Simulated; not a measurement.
# ZnS with nitrogen replacing S — gradients around a point defect

Defect: nitrogen replacing S, cell charge -1, 32 atoms; a supercell of ZnS (wurtzite type, P6_3mc) built from a computed structure from the Materials Project (it need not be an observed phase), with all atoms left at the host's positions.

Space group P3m1 (No. 156); a = 7.6116, c = 12.4760 Å, γ = 120.00°.

| site | Wyckoff | site symmetry | x | y | z |
| --- | --- | --- | --- | --- | --- |
| Zn1 | 1a | 3m. | 0.0000 | 0.0000 | 0.0001 |
| Zn2 | 1a | 3m. | 0.0000 | 0.0000 | 0.5001 |
| Zn3 | 3d | .m. | 0.0000 | 0.5000 | 0.0001 |
| Zn4 | 3d | .m. | 0.0000 | 0.5000 | 0.5001 |
| Zn9 | 3d | .m. | 0.1667 | 0.8333 | 0.2501 |
| Zn10 | 3d | .m. | 0.1667 | 0.8333 | 0.7501 |
| Zn15 | 1c | 3m. | 0.6667 | 0.3333 | 0.2501 |
| Zn16 | 1c | 3m. | 0.6667 | 0.3333 | 0.7501 |
| N | 1a | 3m. | 0.0000 | 0.0000 | 0.1874 |
| S18 | 1a | 3m. | 0.0000 | 0.0000 | 0.6874 |
| S19 | 3d | .m. | 0.0000 | 0.5000 | 0.1874 |
| S20 | 3d | .m. | 0.0000 | 0.5000 | 0.6874 |
| S25 | 3d | .m. | 0.1667 | 0.8333 | 0.4374 |
| S26 | 3d | .m. | 0.1667 | 0.8333 | 0.9374 |
| S31 | 1c | 3m. | 0.6667 | 0.3333 | 0.4374 |
| S32 | 1c | 3m. | 0.6667 | 0.3333 | 0.9374 |

One atom of each set is listed.

Computed with an electronic-structure code: DFT, PBE, plane waves and PAW, scalar-relativistic, 420 eV cutoff, Γ-centred 3×3×2 k-points, Fermi–Dirac smearing 0.01 eV, cell charge -1.

V_zz is the principal component of the electric field gradient with the largest magnitude, η = (V_xx − V_yy)/V_zz and C_Q = eQV_zz/h.

Moments used: Q(14N) = 20.44 mb; Q(67Zn) = 122.0 mb; Q(33S) = -69.40 mb.

The last gradient column comes from a run on the pure host: its own cell of 4 atoms at the same lattice, PBE, 10×10×6 k-points, atoms as given. Small differences can come from the two k-meshes.

Problem. What gradients do the nuclei at and around the defect feel?

Solution. The run is not spin-polarised.

| site | atoms alike | distance (Å) | to the next image (Å) | V_zz (10²¹ V/m²) | η | C_Q (MHz) | V_zz (η) in the pure host |
| --- | --- | --- | --- | --- | --- | --- | --- |
| N | 1 | 0.00 | 7.61 | 0.87 | 0.00 | 0.429 | S 0.24 (0.00) |
| Zn9 | 3 | 2.33 | 5.87 | 1.10 | 0.77 | 3.26 | 0.070 (0.00) |
| Zn1 | 1 | 2.34 | 7.96 | -1.10 | 0.00 | -3.23 | 0.070 (0.00) |
| S19 | 3 | 3.81 | 3.81 | -1.95 | 0.78 | 3.28 | 0.24 (0.00) |
| S25 | 3 | 3.82 | 6.60 | -1.09 | 0.32 | 1.82 | 0.24 (0.00) |
| S26 | 3 | 3.82 | 6.60 | -1.19 | 0.74 | 2.00 | 0.24 (0.00) |
| Zn2 | 1 | 3.90 | 8.55 | 0.44 | 0.00 | 1.31 | 0.070 (0.00) |
| Zn15 | 1 | 4.46 | 4.46 | 0.97 | 0.00 | 2.88 | 0.070 (0.00) |
| Zn3 | 3 | 4.47 | 4.47 | -0.52 | 0.66 | -1.52 | 0.070 (0.00) |
| S31 | 1 | 5.39 | 5.39 | -0.17 | 0.00 | 0.285 | 0.24 (0.00) |
| S32 | 1 | 5.39 | 5.39 | 0.65 | 0.00 | -1.09 | 0.24 (0.00) |
| Zn4 | 3 | 5.45 | 5.45 | 0.51 | 0.58 | 1.50 | 0.070 (0.00) |
| Zn16 | 1 | 7.01 | 7.01 | -0.23 | 0.00 | -0.686 | 0.070 (0.00) |
| S20 | 3 | 7.31 | 7.31 | -0.24 | 0.52 | 0.396 | 0.24 (0.00) |

The nearest sites are listed, then the nearest (where missing) and the farthest of each element: 14 of 16 sites, with |V_zz| up to 0.62 on the others.

Against the pure host, among the host's own atoms, the gradient tensor moves most on S19 at 3.81 Å, by 1.83 along its most changed direction (V_zz from 0.24 to -1.95, now along another axis); on S20, the farthest listed (7.31 Å), it moves by 0.48. On S19 and S26 the largest value lies along another axis than in the host, so the two V_zz can't be compared directly. On Zn1, S25, Zn3, S31, Zn16 and S20 the defect's part outweighs the host's, and V_zz turns sign along the same axis.

The impurity has 4 Zn at 2.33–2.34 Å.

The defect repeats with the cell of 32 atoms, so it feels its images. S19, Zn15, Zn3, S31, S32, Zn4 and Zn16 and others lie about as near to a second image as to the first, so V_zz and η there (zeros too) aren't those beside a lone defect. A uniform background compensates the cell's charge. With a gap of 0.7 eV on this mesh, small gradients can still move by 0.1 × 10²¹ V/m² or more as the k-mesh gets denser. The neighbours have not yet relaxed around the defect (largest force 2.6 eV/Å), and relaxing can change the values around it severalfold.

Of two timed runs behind this (inputs of 4 to 32 atoms), the shorter needed 12 s of wall time and the longer 2 min, on one thread of Arm Neoverse V1 or Intel Xeon Platinum 8488C (Sapphire Rapids). Launch command: `dft run input.yaml --threads 1 --pin off --max-ram 3072MiB --backend cpu --events-out ev --progress --plain --runs-dir out`. The machines were shared, so the times are rough. The program was a development build.
